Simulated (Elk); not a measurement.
Crystal: P.

```
P
1.0
     1.64774   -5.46504    0.00000
     1.64774    5.46504    0.00000
     0.00000    0.00000    4.54364
P
4
Direct
  0.90414 0.09586 0.58882
  0.09586 0.90414 0.41118
  0.59586 0.40414 0.08882
  0.40414 0.59586 0.91118
```

Base run:

- Program: Elk 11.2.3 (patched build)
- Functional: TB-mBJ
- Potentials or basis: APW+lo
- rgkmax: 8
- k mesh: 8 × 8 × 6
- Occupations: fermi-dirac, width 0.05 eV
- Spin: no spin polarisation

Its results: band gap on the k mesh 0.61 eV, direct.

Question: The run is repeated on the same cell with these changes: functional from TB-mBJ to LDA. What comes out?

Answer: Band gap on the k mesh 0.02 eV, direct.

Caveats: this is a model potential without an energy functional, so only levels have meaning (some runs).

Not every run made on this cell is shown here.

Wall time of the runs with 4 atoms in the input: LDA band structure, 78 s; TB-mBJ band structure, 3.5 min. They ran on 8 threads of Arm Neoverse V2. Launch command: `OMP_NUM_THREADS=8 elk`. This isn't a like-for-like benchmark. The hosts were shared, so the times are rough.
